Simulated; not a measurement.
LaS2: convergence with k mesh

Input of the first run (k mesh 2 × 2 × 1); the others differ in this setting and in those tied to it:

input.yaml

```yaml
crystal:
  lattice:
    - [4.046343, 0.0, 0.0]
    - [0.0, 4.046343, 0.0]
    - [0.0, 0.0, 8.317678]
  atoms:
    - { symbol: La, position: [0.504101, 0.000985, 0.272186] }
    - { symbol: La, position: [0.002395, 0.490108, 0.728238] }
    - { symbol: S, position: [0.496631, 0.505841, -0.003236] }
    - { symbol: S, position: [-0.017134, -0.003756, -0.000339] }
    - { symbol: S, position: [0.496514, 0.004799, 0.637596] }
    - { symbol: S, position: [0.006774, 0.506398, 0.364298] }
hamiltonian:
  xc: pbesol
  pseudopotentials: { kind: paw }
kpoints:
  mp_grid: { grid: [2, 2, 1] }
scf:
  occupations: { method: fermi_dirac, width: 0.1 }
output:
  forces: true
  stress: true
  eigenvalues: true
```

Potentials or basis: built-in PAW.

Launch:

```bash
$ dft run input.yaml --threads 2 --pin off --max-ram 5632MiB --backend cpu --events-out ev --progress --plain --runs-dir out
```

The cell isn't the ideal one: atoms moved at random, drawn with an rms of 0.05 Å.

The cell comes from a database or a generator and needn't be the stable form of this composition.

Hardware: 2 threads of Arm Neoverse V1 (shared host).

**Question.** The values tried are 2 × 2 × 1, 3 × 3 × 2, 4 × 4 × 2, 5 × 5 × 3, 6 × 6 × 3, 8 × 8 × 4, 9 × 9 × 5, 11 × 11 × 6, loosest first. From which on does the pressure stay within 0.1 GPa of the tightest run that finished?

**Answer.** From 3 × 3 × 2 on.

| k mesh | energy less the tightest run, at zero smearing (meV/atom) | pressure (GPa) | largest force (eV/Å) | SCF cycles | CPU time (s) | peak memory (GiB) |
| --- | --- | --- | --- | --- | --- | --- |
| 2 × 2 × 1 | -116.56 | -4.85 | 0.362 | 7 | 1.8 | 0.36 |
| 3 × 3 × 2 | 20.58 | -3.29 | 0.329 | 8 | 5.7 | 0.34 |
| 4 × 4 × 2 | 14.21 | -3.29 | 0.422 | 7 | 8.9 | 0.36 |
| 5 × 5 × 3 | 0.96 | -3.36 | 0.381 | 8 | 21 | 0.41 |
| 6 × 6 × 3 | -1.53 | -3.36 | 0.362 | 7 | 27 | 0.45 |
| 8 × 8 × 4 | -1.36 | -3.39 | 0.384 | 8 | 72 | 0.64 |
| 9 × 9 × 5 | 0.17 | -3.37 | 0.370 | 8 | 110 | 0.82 |
| 11 × 11 × 6 | 0.00 | -3.37 | 0.380 | 8 | 200 | 1.2 |

Against the tightest run, the energy stays within 1 meV/atom from 9 × 9 × 5 on. Not settled before the last step: the largest force (to 0.005 eV/Å). Meshes of other sizes hit other points, so gaps and Fermi surfaces needn't settle smoothly. The tightest run that finished is the yardstick and may itself not be fully converged.

Caveat, for the tightest run too: the PAW data sets come from PBE, with cores solved anew for the run's functional, which leaves a small shift of forces and pressure. Spin-orbit coupling is left out, which matters for the levels of La.
